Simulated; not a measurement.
**CaCl2: how the free axis answers a strain**

CaCl2, Pnnm, a = 6.251 Å, b = 6.490 Å, c = 4.153 Å. The program: r2SCAN, PAW, 500 eV, Γ-centred 4×4×6 mesh on 6 atoms, Gaussian smearing 0.02 eV; no spin polarisation. Series: biaxial strain in the a-b plane, c and atoms relaxed; x is the strain in per cent. y is the change of c in per cent of 4.153 Å.

| x (%) | y (%) |
| --- | --- |
| -3.0 | 2.21 |
| -2.0 | 1.44 |
| -1.0 | ? |
| 0.0 | 0.00 |
| 1.0 | -0.58 |
| 2.0 | -1.17 |
| 3.0 | -1.81 |

Q: Fit y = c1 x + c2 x² to the other rows, say what c1 measures, and predict the missing y.

A: Least squares on the rows shown. y = −0.6624 x + 0.02442 x². With no stress along c, c1 = −(C13 + C23)/C33 = -0.662. With a term in x³ added, the coefficient of x becomes -0.6276, 5 % less, which shows how far this figure hangs on the form. At x = -1.0 the fit asked for gives 0.69 %. The run gave 0.70 %, so the fit is 0.01 % too low, within the rms miss on the fitted rows (0.04 %).

Run times: 14 of the runs behind this (inputs of 6 atoms) needed 23 s to 1.7 min of wall time each (median 73 s), on one thread of Arm Neoverse V2. The hosts were shared, and the program was a development build.
